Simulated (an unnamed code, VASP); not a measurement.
# Cross-check of TiO2 (Anatase) between VASP and the unnamed code, part 3 of 3

Aim: how closely do two programs agree when they are given the same cell, functional and k mesh? Of the first pair: The two relaxations start from unlike cells of this crystal (the structure described is the unnamed code's start), so only their ends are compared.

VASP 6.6.1 and the unnamed code.

So far: The structure; the unnamed code: relaxation of cell and atoms, PBEsol with D3(BJ); VASP: relaxation of cell and atoms, PBEsol with D3(BJ); Comparison; VASP: relaxation of cell and atoms, BLYP.

**6. The unnamed code: relaxation of cell and atoms, BLYP**

Level of this step: the unnamed code beside VASP: Kohn-Sham DFT, plane waves, BLYP (unnamed code).

Its own start cell and the same functional (in two slightly different forms), mesh and smearing now go to the unnamed code, which takes its cutoff from its data sets.

The two relaxations start from unlike cells of this crystal, so only their ends are compared.

The input, input.yaml:

```yaml
crystal:
  lattice:
    - [-1.8921, 1.8921, 4.7573]
    - [1.8921, -1.8921, 4.7573]
    - [1.8921, 1.8921, -4.7573]
  atoms:
    - { symbol: Ti, position: [0.0, 0.0, 0.0], spin: 1.0 }
    - { symbol: Ti, position: [0.75, 0.25, 0.5], spin: 1.0 }
    - { symbol: O, position: [0.2081, 0.2081, 0.0] }
    - { symbol: O, position: [0.9581, 0.4581, 0.5] }
    - { symbol: O, position: [0.5419, 0.0419, 0.5] }
    - { symbol: O, position: [0.7919, 0.7919, 0.0] }
kpoints:
  mp_grid: { grid: [8, 8, 8] }
hamiltonian:
  xc: blyp
scf:
  occupations: { method: gaussian, width: 0.02 }
output:
  forces: true
  stress: true
  eigenvalues: true
  populations: true
magnetization:
  spin_polarized: true
relax:
  adjacent_minimum: "off"
  f_tol: 0.005
  max_steps: 60
  cell: { stress_tol: 0.03 }
```

Started as:

```bash
$ dft run input.yaml --threads 8 --pin off --max-ram 16384MiB --backend cpu --events-out ev --progress --plain --runs-dir out
```

Numbers of over 12 decimals in the logs are rounded to 6 here.

Log:

```text
[...]
Crystal: 6 atoms, lattice volume = 68.125 Å³
Basis set: ecut = 420 eV, 1315 PW (Γ), FFT grids on a1+a3, a2+a3, a3, exchange–correlation on 54×54×80 points (8 copies of the dense FFT grid, shifted against one another)
Bands: 31, of which v1, the nominal top of the filled ones, is band 24 counted from 1 (23 counted from 0)
[...]
- { symbol: O, position: [0.544531, 0.044531, 0.500000] }
    - { symbol: O, position: [0.794531, 0.794531, 0] }
--- Löwdin populations: 6 sites ---
  site symbol       q [e]    m [muB]
     0     Ti     10.6090    -0.0000
     1     Ti     10.6090    -0.0000
     2      O      6.6572     0.0000
     3      O      6.6572     0.0000
     4      O      6.6572     0.0000
     5      O      6.6572     0.0000
  spilling = 0.003191 (of n_electrons = 48.000000)
[key lines of the parts left out:]
SCF converged after 5 iterations
Magnetization: 0.0000 μB (24.0000 up, 24.0000 down)
Free energy (F): -7298.477355 eV
Fermi energy:    7.956283 eV
P = ⅓ Tr σ = 0.0026 GPa (0.026 kbar)
```

Wall time 26 s (8 threads of Arm Neoverse V2, shared host); peak memory 0.59 GiB.

**7. Comparison**

What differs besides the data sets and the points named for the pairs above, as far as they apply: VASP's log shows a relativistic correction to its local exchange, the unnamed code's none. Total energies have different zeros and are not compared.

The two programs side by side:

```csv
quantity,unnamed code,VASP,difference
volume (Å³),71.76,72.04,-0.38 %
"edge a after relaxation, in the typed setting (Å)",5.612,5.617,-0.09 %
```

**8. The unnamed code: relaxation of cell and atoms, LDA, DFT+U**

The relaxed volume is the usual yardstick between codes: in a stiff, nearly cubic crystal its relative difference is about their pressure difference at one cell divided by the bulk modulus.

The cell is taken from a series of runs on this material, whose earlier steps may have relaxed, scaled, displaced or heated it; both programs get it as it stands.

Changes to input.yaml since step 6:

```diff
@@ -15,3 +15,4 @@
 hamiltonian:
-  xc: blyp
+  xc: lda
+  hubbard: { sites: [{ species: Ti, l: d, u_eff: 4.0 }] }
 scf:
```

Log:

```text
[...]
Ti: projections on atomic orbitals take those of the free atom [Ne] 3s2 3p6 3d2 4s2, of charge +0.00 (hamiltonian.pseudopotentials.projection_atoms); the dataset's partial waves leave at most 4.1e-7 of an orbital's norm unspanned inside its sphere
[...]
- { symbol: O, position: [0.543434, 0.043434, 0.500000] }
    - { symbol: O, position: [0.793434, 0.793434, 0] }
--- Löwdin populations: 6 sites ---
  site symbol       q [e]    m [muB]
     0     Ti     10.5496     0.0000
     1     Ti     10.5496     0.0000
     2      O      6.6777    -0.0000
     3      O      6.6777    -0.0000
     4      O      6.6777    -0.0000
     5      O      6.6777    -0.0000
  spilling = 0.003957 (of n_electrons = 48.000000)
[key lines of the parts left out:]
SCF converged after 5 iterations
Magnetization: 0.0000 μB (24.0000 up, 24.0000 down)
Free energy (F): -7123.652107 eV
Fermi energy:    8.683175 eV
P = ⅓ Tr σ = -0.0031 GPa (-0.031 kbar)
```

Run time: 19 s. Hardware: 8 threads of Arm Neoverse V2, shared host; peak memory 0.66 GiB.

**9. VASP: relaxation of cell and atoms, LDA, DFT+U**

The same cell, functional (in two slightly different forms), mesh and smearing now go to VASP, with its own data sets.

The input, INCAR:

```
SYSTEM = TiO2
PREC = Accurate
ENCUT = 600
EDIFF = 1E-07
NELM = 200
ISMEAR = 0
SIGMA = 0.02
LREAL = .FALSE.
ALGO = Normal
GGA = CA
NBANDS = 33
ISPIN = 2
MAGMOM = 0 0 -0 -0 -0 -0
LDAU = .TRUE.
LDAUTYPE = 2
LDAUL = 2 -1
LDAUU = 4 0
LDAUJ = 0 0
LDAUPRINT = 1
LASPH = .TRUE.
LMAXMIX = 4
LORBIT = 11
LWAVE = .FALSE.
LCHARG = .FALSE.
ISIF = 3
IBRION = 2
NSW = 80
EDIFFG = -0.005
GGA_COMPAT = .FALSE.
NELMIN = 4
KPAR = 2
```

The input, POSCAR:

```
TiO2
1.0
   -1.8921000000      1.8921000000      4.7573000000
    1.8921000000     -1.8921000000      4.7573000000
    1.8921000000      1.8921000000     -4.7573000000
Ti O
2 4
Direct
    0.0000000000      0.0000000000      0.0000000000
    0.7500000000      0.2500000000      0.5000000000
    0.2080999727      0.2080999727      0.0000000000
    0.9580999727      0.4580999727      0.5000000000
    0.5419000273      0.0419000273      0.5000000000
    0.7919000273      0.7919000273      0.0000000000
```

The input, KPOINTS:

```
Automatic mesh
0
Gamma
8 8 8
0 0 0
```

The projector-augmented-wave data sets are Ti_sv and O (LDA family, release 64).

Started as:

```bash
$ mpirun -np 2 vasp_std
```

Log:

```text
[banner, memory and clock lines left out]
running    2 mpi-ranks, on    1 nodes
[...]
LDA part: xc-table for (Slater(with rela. corr.)+CA(PZ))
 , standard interpolation
 POSCAR, INCAR and KPOINTS ok, starting setup
[...]
entering main loop
       N       E                     dE             d eps       ncg     rms          rms(c)
DAV:   1     0.696875274007E+03    0.69688E+03   -0.26224E+04  7788   0.185E+03
DAV:   2     0.330896556597E+02   -0.66379E+03   -0.62128E+03  8468   0.536E+02
DAV:   3    -0.665622366192E+02   -0.99652E+02   -0.97916E+02 10708   0.196E+02
DAV:   4    -0.717028895486E+02   -0.51407E+01   -0.51289E+01 11784   0.428E+01
[...]
DAV:  15    -0.532707744748E+02   -0.49626E-06   -0.65648E-06 10646   0.245E-02    0.956E-03
DAV:  16    -0.532707741176E+02    0.35718E-06   -0.12649E-06  9922   0.105E-02    0.157E-03
DAV:  17    -0.532707741087E+02    0.88785E-08   -0.10065E-07  5887   0.220E-03
   1 F= -.53270774E+02 E0= -.53270774E+02  d E =-.532708E+02  mag=    -0.0000
[... from here on, the cycles between the ionic steps are left out ...]
   2 F= -.53268727E+02 E0= -.53268727E+02  d E =0.204704E-02  mag=    -0.0000
   3 F= -.53273753E+02 E0= -.53273753E+02  d E =-.297917E-02  mag=     0.0000
   4 F= -.53273887E+02 E0= -.53273887E+02  d E =-.133313E-03  mag=    -0.0000
   5 F= -.53273900E+02 E0= -.53273900E+02  d E =-.146452E-03  mag=    -0.0000
   6 F= -.53273920E+02 E0= -.53273920E+02  d E =-.197851E-04  mag=    -0.0000
   7 F= -.53273953E+02 E0= -.53273953E+02  d E =-.536470E-04  mag=     0.0000
[...]
reached required accuracy - stopping structural energy minimisation
```

OUTCAR, selected parts (step 9):

```text
  Total        0.0274361      0.0274361      0.0151032      0.0000000      0.0000000      0.0000000
  in kB        0.6407281      0.6407281      0.3527117      0.0000000      0.0000000      0.0000000
  external PRESSURE =       0.5447226 kB  Pullay stress =       0.0000000 kB

 POSITION                                       TOTAL-FORCE (eV/Angst)
 -----------------------------------------------------------------------------------
      0.00000     -0.00000      0.00000         0.000000      0.000000      0.000000
     -0.00000      1.89888      2.37833         0.000000      0.000000     -0.000000
      1.89888      1.89888     -2.77556        -0.000000      0.000000      0.004859
     -0.00000      1.89888      4.35944         0.000000     -0.000000      0.004859
     -0.00000      1.89888      0.39723         0.000000     -0.000000     -0.004859
      0.00000      0.00000      7.53223        -0.000000      0.000000     -0.004859
 -----------------------------------------------------------------------------------
    total drift:                                0.000000      0.000000     -0.000000

  FREE ENERGIE OF THE ION-ELECTRON SYSTEM (eV)
  ---------------------------------------------------
  free  energy   TOTEN  =       -53.2739533751 eV

  energy  without entropy=      -53.2739533751  energy(sigma->0) =      -53.27395338

 magnetization (x)
# of ion       s       p       d       tot
------------------------------------------
    1        0.000  -0.000  -0.000  -0.000
    2        0.000  -0.000  -0.000  -0.000
    3        0.000   0.000   0.000   0.000
    4        0.000   0.000   0.000   0.000
    5        0.000   0.000   0.000   0.000
    6        0.000   0.000   0.000   0.000
--------------------------------------------------
tot          0.000   0.000  -0.000   0.000

[... 2 parts as in an earlier step ...]

[... 2 further parts left out ...]
[key lines of the parts left out:]
E-fermi :   3.3866
```

**10. Differences**

What differs besides the data sets and the points named for the pairs above, as far as they apply: U acts on the PAW sphere in VASP and on atomic orbitals in the unnamed code, so only states and trends compare; the two LDA forms differ slightly. Total energies have different zeros and are not compared.

The two programs side by side:

```csv
quantity,unnamed code,VASP,difference
volume (Å³),67.33,68.61,-1.85 %
"edge a after relaxation, in the typed setting (Å)",5.463,5.462,+0.02 %
```

**11. Results**

| Quantity | Value |
| --- | --- |
| difference in volume (relaxation of cell and atoms, PBEsol with D3(BJ)) | -0.19 % |
| difference in volume (relaxation of cell and atoms, BLYP) | -0.38 % |
| difference in volume (relaxation of cell and atoms, LDA, DFT+U) | -1.9 % |

The difference in volume is -1.9 % (relaxation of cell and atoms, LDA, DFT+U). What causes the difference of the relaxation of cell and atoms, LDA, DFT+U pair stays open here. How closely two codes agree says nothing of how well the functional describes the real material.

[Lines on the potential files, build, host, timing and source positions are cut from VASP's logs without a mark.]

[Logs are printed without paths, hosts, clocks, repeated set-up lines and the standing remarks that a program may print on its own settings, such as how far it seeks lower states.]

[Hosts, paths, dates, database ids (printed as entryN), source tags and the programs' standing remarks are cut or masked in the printed files.]

[VASP runs that did not converge can be left out without a line of their own.]
